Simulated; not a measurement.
MnTlCl3:

```
Tl Mn Cl
1.0
     5.06927    0.00000    0.00000
     0.00000    5.06927    0.00000
     0.00000    0.00000    5.06927
Tl Mn Cl
1 1 3
Direct
  0.00000 0.00000 0.00000
  0.50000 0.50000 0.50000
  0.50000 0.00000 0.50000
  0.50000 0.50000 0.00000
  0.00000 0.50000 0.50000
```

The cell comes from a database or a generator and needn't be the stable form of this composition.

Base run:

* Program: an electronic-structure code
* Functional: PBE
* Potentials or basis: built-in PAW
* Cutoff: 420 eV (not typed: the program's choice for these potentials)
* k mesh: 5 × 5 × 5
* Occupations: fermi-dirac, width 0.05 eV
* Spin: collinear spin, ferromagnetic start
* Starting moments: [0.0, 6.0, 0.0, 0.0, 0.0] μB
* Fixed moment: 6 μB

Its results: pressure 1.4 GPa; site moments Tl +0.18; Mn +4.43; Cl +0.21 μB.

Q: The run is repeated on the same cell with these changes: fixed moment from 6 μB to 4 μB; moments at the start from [0.0, 6.0, 0.0, 0.0, 0.0] to [0.0, 4.0, 0.0, 0.0, 0.0]. What comes out?

A: Pressure -2.4 GPa; site moments Tl +0.00; Mn +3.66; Cl +0.02 μB.

Caveats: the total moment is fixed, so each spin has its own Fermi level; a cell with one magnetic atom can't hold antiferromagnetic order, which such compounds often take; the thresholds are loose for stress.

Run times: two timed runs behind this (PBE single point; inputs of 5 atoms) took 3.4 s of wall time each, on 2 threads of Arm Neoverse V2. Launch command: `dft run input.yaml --threads 2 --pin off --max-ram 5632MiB --backend cpu --events-out ev --progress --plain --runs-dir out`. The hosts were shared, and the program was a development build.
